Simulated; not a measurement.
The system is BaZn.

```xyz
2
Lattice="4.0785 0.0000 0.0000 0.0000 4.0785 0.0000 0.0000 0.0000 4.0785" Properties=species:S:1:pos:R:3 pbc="T T T"
Ba    0.0000    0.0000    0.0000
Zn    2.0393    2.0393    2.0393
```

The cell comes from a database or a generator and needn't be the stable form of this composition.

| Property | Result |
| --- | --- |
| Program | unnamed code |
| Task | relaxation of cell and atoms |
| Functional | PBEsol |
| Potentials or basis | built-in PAW |
| Cutoff | 420 eV (not typed: the program's choice for these potentials) |
| k mesh | 7 × 7 × 7 |
| Occupations | methfessel-paxton, width 0.2 eV |
| Spin | no spin polarisation |

At the start: volume 33.92 Å³/atom.

How do energy, volume and symmetry change on relaxing?

It ends after 5 steps and the volume is 31.89 Å³/atom (-6.0 %); space group Pm-3m (No. 221, to 0.05 Å).

Step by step:
```tsv
step	energy change (eV)	largest force (eV/Å)	volume (Å³)
1	0.0000	0.0000	67.84
2	-0.0146	0.0000	65.56
3	-0.0184	0.0000	63.61
4	-0.0184	0.0000	63.79
5	-0.0180	0.0000	63.79
```

Final structure:
```
CELL_PARAMETERS angstrom
3.99555 0.00000 0.00000
0.00000 3.99555 0.00000
0.00000 0.00000 3.99555
ATOMIC_POSITIONS crystal
Ba 0.00000 0.00000 0.00000
Zn 0.50000 0.50000 0.50000
```

Caveat: the plane-wave basis is chosen anew once the cell has moved, so the energies of steps on either side of that aren't comparable; the PAW data sets come from PBE, with cores solved anew for the run's functional, which leaves a small shift of forces and pressure.

The PBEsol cell relaxation behind this (2 atoms in its input) needed 4.3 s of wall time on 2 threads of Arm Neoverse V2, with a peak memory of 0.34 GiB. Launch command: `dft run input.yaml --threads 2 --pin off --max-ram 5632MiB --backend cpu --events-out ev --progress --plain --runs-dir out`. The host was shared with other jobs. The program was a development build.
